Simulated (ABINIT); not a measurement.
An input for ABINIT 10.8.3 (patched build) (LiBr):

The input run.abi:

```
# Pseudopotentials
pp_dirpath "./"
pseudos "Br.upf, Li.upf"

# Structure
acell 5.5013 5.5013 5.5013 Angstrom
angdeg 90.0 90.0 90.0
spgroup 225
brvltt 0
chkprim 0
ntypat 2
znucl 35 3
natom 8
natrd 2
typat 1 2
xred
     0.5000000000     0.0000000000     0.0000000000
     0.0000000000     0.0000000000     0.0000000000

# Plane-wave basis
ecut 33.0

# k points
kptopt 1
ngkpt 1 1 1
nshiftk 1
shiftk 0.0 0.0 0.0

# Exchange and correlation
ixc 42
fockdownsampling 2 2 2

# Bands and occupations
nband 22
occopt 1

# SCF cycle
nstep 60
diemac 6.0
toldfe 1.0e-7

# Output
iomode 3
prtwf 0
prtden 0
prteig 0
prtebands 0
enunit 1
prtvol 2

# Other
cellcharge -1.0
```

Potentials or basis: PseudoDojo NC SR PBE v0.4.1 standard.

Run with:

```console
$ abinit run.abi > log 2>&1
```

Question: How does this run end?

Answer: The run stopped without a result. It printed:

run.abo:

```text
.Version 10.8.3 of ABINIT
--- !ERROR
message: |
    The downsampling    2   2   2 of kptrlatt    1   0   0   0   1   0   0   0   1 does not leave the lattice that it names.
    Action: choose numbers that divide the grid; where the centred form of a negative number takes an axis, leave an even count
    of layers there, or one; with a zero, use a diagonal kptrlatt (ngkpt).
...
```

The PBE0-1/3 single point behind this (8 atoms in its input) lasted 0.29 s of wall time on one thread of Intel Xeon 6975P-C (Granite Rapids). The host was shared with other jobs.
